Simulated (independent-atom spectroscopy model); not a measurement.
# PrMg₁₂: neutron scattering length density

Material: PrMg₁₂, density 2.248 g/cm³ (from a cell in the Crystallography Open Database). Computed from tabulated neutron scattering lengths and cross sections; absorption goes as the wavelength, and magnetic scattering is left out.

Wavelength 1.798 Å.

```
Scattering length density                                : 2.16 × 10⁻⁶ Å⁻²
Critical q                                               : 0.0104 Å⁻¹
Absorption coefficient                                   : 0.0383 cm⁻¹
Incoherent coefficient                                   : 0.00305 cm⁻¹
N × coherent cross section (no crystal structure)        : 0.145 cm⁻¹
1/e length, absorption and incoherent                    : 242 mm
X-ray scattering length density at Cu Kα (rₑNΣf₁, Henke) : 17.9 × 10⁻⁶ Å⁻²
```
